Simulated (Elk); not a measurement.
# Band structure of V

```
V
1.0
     2.60429    0.00000    0.00000
    -1.30215    2.25538    0.00000
     0.00000    0.00000    4.72334
V
2
Direct
  0.66667 0.33333 0.75000
  0.33333 0.66667 0.25000
```

Atom numbers follow the list: V1, V2.

The cell is the one relaxed in the Materials Project (mp-2647074), not relaxed further here; entries there can be hypothetical.

These are results of DFT, PBE, all-electron APW+lo, Dirac cores, scalar-relativistic bands in Elk 11.2.3 with local patches, not measurements.

Sampling and basis: a Γ-centred 14×14×7 k mesh, Fermi–Dirac smearing of 0.0272 eV, R·Kmax = 8 on the mean sphere radius, lmax = 10, no spin polarisation; no run of a second program bears this one out, and levels, gaps and moments can depend on Elk's basis and start.

Points in fractions of the reciprocal vectors of this cell: Γ (0, 0, 0), M (0.5, 0, 0), K (0.333, 0.333, 0), A (0, 0, 0.5), L (0.5, 0, 0.5), H (0.333, 0.333, 0.5). The path joins them by straight lines in the order Γ–M–K–Γ–A–L–H–A–L; legs that retrace an earlier one aren't tabulated. Energies are in eV from the Fermi level.

Task: List the levels at A between -14 and 8 eV.

Result: -5.10 (×2), -1.03 (×2), 0.38 (×4), 2.51 (×4).

Task: List the levels at M between -14 and 8 eV.

Result: -2.93, -2.85, -2.70, -0.36, -0.19, 0.30, 0.63, 2.97, 3.52, 3.64, 4.45, 6.01.

Task: List the levels at K between -14 and 8 eV.

Result: -2.14, -1.48 (×2), -1.46, -0.41 (×2), 0.65, 2.23, 2.39 (×2), 7.27.

Task: What is the band gap?

Result: none: bands cross the Fermi level, a metal.

Cost: the Elk run behind this (2 atoms in its input) took 84 s of wall time on one thread of Arm Neoverse N1. Command: `OMP_NUM_THREADS=1 elk`. The host was shared with other jobs, which can slow a run.
